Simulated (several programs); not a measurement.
**What each method gives for PbTiO₃ (P4mm)**

Measured values to be reproduced:
- volume: 12.65 Å³ an atom (from the lattice constants; tetragonal a; 300 K; a printed reference work on crystal structures of perovskite and spinel oxides)

PbTiO₃ (from a published structure), relaxed with r2SCAN in the unnamed code, was computed with several methods. Space group P4mm (No. 99), tetragonal; conventional cell a = 3.843 Å, c = 4.483 Å, 13.24 Å³ an atom. Ti is surrounded by 5 O at 1.74–1.98 Å; Pb is surrounded by 4 O at 2.48 Å; O is surrounded by 1 Ti at 1.74 Å; O is surrounded by 2 Ti at 1.98 Å and 2 Pb at 2.48 Å. Computed at 0 K without zero-point motion; spin polarisation is off.

```cif
data_structure
_symmetry_space_group_name_H-M 'P 1'
_symmetry_Int_Tables_number 1
_cell_length_a 3.8426
_cell_length_b 3.8426
_cell_length_c 4.4829
_cell_angle_alpha 90.000
_cell_angle_beta 90.000
_cell_angle_gamma 90.000
_cell_volume 66.19
loop_
_atom_site_label
_atom_site_type_symbol
_atom_site_fract_x
_atom_site_fract_y
_atom_site_fract_z
_atom_site_occupancy
Ti1 Ti 0.50000 0.50000 0.52251 1
Pb1 Pb 0.00000 0.00000 0.97405 1
O1 O 0.50000 0.50000 0.13410 1
O2 O 0.50000 0.00000 0.62527 1
O3 O 0.00000 0.50000 0.62527 1
```

Gaps and times are for a single point on this cell; volume and bulk modulus come from each method's own relaxation or energy curve at fixed shape, which is too stiff where a cell has free coordinates or axes. Times are rough, from shared hosts (Arm Neoverse N1; Arm Neoverse V2), and each method has its own mesh and cell size. A double dagger marks a value from a curve with shape and coordinates held. The energy curve of GFN2-xTB (tblite) is jagged, so its SCF state, and with it the gap, is in doubt. A star marks a curve whose lowest point is an end point. PM6 (MOPAC), PM7 (MOPAC), GFN1-xTB (tblite), GFN2-xTB (tblite) treat a cluster of cells at its zone centre, which samples few k points: where these miss a band edge, the gap comes out too large for that reason alone. Gaps from k meshes are read at a limited set of points (mesh, symmetry points, PBE's band edges), so each method's own least gap may be somewhat smaller. xTB and the PM methods were fitted mostly to molecules, and can miss a solid's gap by electronvolts. Minimal bases can be far off for gaps. Times of the plane-wave ladder aren't listed, since it ran on unlike processors and cards. GLLB-SC's gap includes the derivative discontinuity. d marks a direct gap, i an indirect one (no mark: not told apart), a dash a value that wasn't computed or didn't pass its checks.

```csv
method,kind,gap (eV),own volume (Å³/atom),bulk modulus (GPa),atoms computed,processor time
PBEsol,semilocal,–,12.74,–,5,–
light PBE (260 eV and a coarse mesh),light plane-wave,1.81 i,–,–,5,1.6 s
GFN1-xTB (tblite),tight binding,1.71,11.88*‡,147*‡,cluster,–
PM7 (MOPAC),semi-empirical,8.60,–,–,cluster,–
PBE,semilocal,1.83 i,14.09,144‡,5,–
GFN2-xTB (tblite),tight binding,1.18,–,–,cluster,–
PBE/SZV (CP2K),small basis,1.34 i,13.81‡,154‡,5,–
PM6 (MOPAC),semi-empirical,8.62,–,–,cluster,–
LDA,semilocal,1.76 i,12.05,–,5,–
r2SCAN,semilocal,2.15 i,13.24,168‡,5,–
GLLB-SC (GPAW),model potential,3.24,–,–,5,–
PBE/DZVP (CP2K),small basis,1.85 i,13.64‡,152‡,5,–
PBE+SOC,semilocal,1.81 i,–,–,5,–
PBE0,hybrid,3.78 i,–,–,5,–
HSE06,hybrid,3.06 i,–,–,5,–
r2SCANh,hybrid,2.89 i,–,–,5,–
DDH-PBE0,hybrid,3.02 i,–,–,5,–
```

Against HSE06 (3.06 eV) and with closed or daggered gaps left aside, the nearest gap at the points sampled is that of DDH-PBE0 (-0.04 eV) and the farthest that of PM6 (MOPAC) (+5.56 eV). HSE06 is only a yardstick of convenience, and nearness to it can be luck.

Volumes against r2SCAN's: PBEsol -3.7 %, PBE +6.4 %, LDA -9.0 %.

Comparison with experiment:
- Volume, measured 12.65 Å³ an atom: PBEsol +0.7 %, PBE +11.4 %, LDA -4.7 %, r2SCAN +4.6 %.
The calculations are for a static lattice; samples hold vibrations, temperature and, in optical gaps, excitons. A measured value is shown where most reports agree with it, and only for the quantities listed.

Only the rows marked +SOC include spin-orbit coupling.
